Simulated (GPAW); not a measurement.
Ta2CN:

```xyz
4
Lattice="3.1468 0.0000 0.0000 0.0000 3.1468 0.0000 0.0000 0.0000 4.4577" Properties=species:S:1:pos:R:3 pbc="T T T"
Ta    1.5734    1.5734    2.2288
Ta    0.0000    0.0000    0.0000
N     1.5734    1.5734    0.0000
C     0.0000    0.0000    2.2288
```

The cell comes from a database or a generator and needn't be the stable form of this composition.

* Program: GPAW 26.7.0
* Task: relaxation of cell and atoms
* Functional: PBEsol
* Dispersion: D3(BJ)
* Potentials or basis: PAW data sets generated in the run's folder for this functional
* Cutoff: 800 eV
* Basis: pw
* k mesh: 6 × 6 × 5
* Occupations: fermi-dirac, width 0.05 eV
* Spin: no spin polarisation

At the start: pressure -16.5 GPa; volume 11.04 Å³/atom.

**Question.** Where does the relaxation end?

**Answer.** Over 4 steps the energy falls by 27.7 meV/atom and the volume is 10.50 Å³/atom (-4.9 %); space group P4/mmm (No. 123, to 0.05 Å).

The path:
| step | energy change (eV) | largest force (eV/Å) | pressure (GPa) | volume (Å³) |
| --- | --- | --- | --- | --- |
| 1 | 0.0000 | 0.0000 | -16.52 | 44.14 |
| 2 | -0.0478 | 0.0000 | -12.82 | 43.61 |
| 3 | -0.1104 | 0.0000 | 0.87 | 41.89 |
| 4 | -0.1109 | 0.0000 | -0.02 | 41.99 |

Final structure:
```
Ta N C
1.0
     3.09240    0.00000    0.00000
     0.00000    3.09240    0.00000
     0.00000    0.00000    4.39117
Ta N C
2 1 1
Direct
  0.50000 0.50000 0.50000
  0.00000 0.00000 0.00000
  0.50000 0.50000 0.00000
  0.00000 0.00000 0.50000
```

Caveat: the real-space grid changes only in steps as the cell moves; pairwise dispersion overbinds metals, which lowers pressure and volume.

Time and hardware: the PBEsol+D3(BJ) cell relaxation behind this (4 atoms in its input) needed 3 min of wall time on one thread of Intel Xeon Platinum 8259CL (Skylake/Cascade Lake). The host was shared with other jobs.
